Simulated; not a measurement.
A plane-wave DFT run (scalar-relativistic PAW potentials unless the input names others): input and command.

```yaml
crystal:
  lattice:
    - [3.5403551428, 0.0, 0.0]
    - [0.0, 3.5403551428, 0.0]
    - [0.0, 0.0, 2.7614770114]
  atoms:
    - { symbol: K, position: [0.0, 0.0, 0.0] }
    - { symbol: F, position: [0.5, 0.5, 0.5] }
basis:
  ecutwfc: 420
kpoints:
  mp_grid: { grid: [8, 8, 8], kspacing: 0.3 }
hamiltonian:
  xc: lda
scf:
  occupations: { method: gaussian, width: 0.05 }
  max_iter: 100
output:
  forces: true
  eigenvalues: true
  stress: true
```

```bash
dft run input.yaml --threads 1 --pin off --max-ram 1228MiB --backend cpu --events-out ev --progress --plain --runs-dir out
```

**Question.** What will the program do with this input?

**Answer.** The program refuses it, because of a mesh typed together with a spacing (kpoints.mp_grid.kspacing: not typed → 0.3). Without that key it is accepted.

Abridged log:
```
Error: invalid value for `kpoints.mp_grid.kspacing`: mutually exclusive with `grid` — set one or the other
```